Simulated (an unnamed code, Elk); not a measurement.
Where the states of HgTe lie

```cif
data_structure
_symmetry_space_group_name_H-M 'P 1'
_symmetry_Int_Tables_number 1
_cell_length_a 4.1316
_cell_length_b 4.1316
_cell_length_c 4.1316
_cell_angle_alpha 60.000
_cell_angle_beta 60.000
_cell_angle_gamma 60.000
_cell_volume 49.87
loop_
_atom_site_label
_atom_site_type_symbol
_atom_site_fract_x
_atom_site_fract_y
_atom_site_fract_z
_atom_site_occupancy
Hg1 Hg 0.00000 0.00000 0.00000 1
Te1 Te 0.50000 0.50000 0.50000 1
```

The runs use the primitive cell with vectors (0.000, 2.921, 2.921), (2.921, 0.000, 2.921), (2.921, 2.921, 0.000) Å, to which the k mesh refers.

The geometry is COD entry 1538296, unchecked; take it as a test cell.

Spin–orbit coupling is left out, though it moves levels of the heavy atoms by tenths of an eV or more.

The calculation used DFT, PBE, all-electron APW+lo, Dirac cores, scalar-relativistic bands (Elk 11.2.3 with local patches).

Numerical set-up: a Γ-centred 10×10×10 k mesh, Fermi–Dirac smearing of 0.0816 eV, R·Kmax = 8 on the mean sphere radius, lmax = 10, no spin polarisation; the unnamed code's LAPW agrees with Elk's plain run of this crystal in finding no gap (where the two part, Elk's levels and gaps are left out).

States per eV and cell, averaged over 0.6 eV, from -12.5 to 6.4 eV, with energies (bin centres) from the Fermi level; empty bins are left out. The partial columns, the largest 3 alone, are parts inside the muffin-tin spheres by angular momentum, or the part between the spheres (interstitial), summed over atoms of an element.

| E (eV) | total | Hg d | interstitial | Te p |
| --- | --- | --- | --- | --- |
| -12.3 | 0.62 | 0.01 | 0.20 | 0.00 |
| -11.7 | 2.17 | 0.15 | 0.60 | 0.00 |
| -11.1 | 0.50 | 0.04 | 0.13 | 0.00 |
| -8.2 | 0.16 | 0.10 | 0.04 | 0.01 |
| -7.6 | 6.42 | 5.08 | 0.86 | 0.31 |
| -7.1 | 8.45 | 7.54 | 0.70 | 0.11 |
| -6.5 | 2.16 | 1.91 | 0.14 | 0.02 |
| -5.9 | 0.71 | 0.28 | 0.17 | 0.08 |
| -5.3 | 1.40 | 0.31 | 0.43 | 0.20 |
| -4.8 | 0.83 | 0.14 | 0.27 | 0.14 |
| -4.2 | 0.57 | 0.07 | 0.21 | 0.12 |
| -3.6 | 0.69 | 0.06 | 0.28 | 0.18 |
| -3.0 | 0.88 | 0.07 | 0.37 | 0.28 |
| -2.4 | 1.16 | 0.09 | 0.49 | 0.41 |
| -1.9 | 1.19 | 0.10 | 0.48 | 0.44 |
| -1.3 | 1.22 | 0.10 | 0.47 | 0.49 |
| -0.7 | 1.17 | 0.11 | 0.43 | 0.48 |
| -0.1 | 0.99 | 0.10 | 0.34 | 0.41 |
| 0.5 | 0.43 | 0.03 | 0.15 | 0.13 |
| 1.0 | 0.46 | 0.02 | 0.16 | 0.11 |
| 1.6 | 0.81 | 0.04 | 0.28 | 0.21 |
| 2.2 | 0.93 | 0.04 | 0.34 | 0.21 |
| 2.8 | 0.46 | 0.01 | 0.19 | 0.08 |
| 3.3 | 0.18 | 0.00 | 0.09 | 0.02 |
| 3.9 | 0.68 | 0.01 | 0.35 | 0.08 |
| 4.5 | 1.21 | 0.03 | 0.65 | 0.11 |
| 5.1 | 1.76 | 0.09 | 1.02 | 0.15 |
| 5.7 | 1.29 | 0.06 | 0.71 | 0.15 |
| 6.2 | 1.60 | 0.06 | 0.86 | 0.22 |

(1) Which of the resolved shells contributes most within 0.3 eV of the Fermi level?

(2) Where is the centre of the filled Hg d states between -15 eV and the top of the filled states?

Answers

(1) Te p, with 41 % of all states there; Hg d follows with 10 %.

(2) -6.96 eV from the Fermi level.

Wall time of the runs with 2 atoms in the input: unnamed code, 49 s on one thread (processor not recorded). Some hosts were shared with other jobs. The unnamed code was a development build.
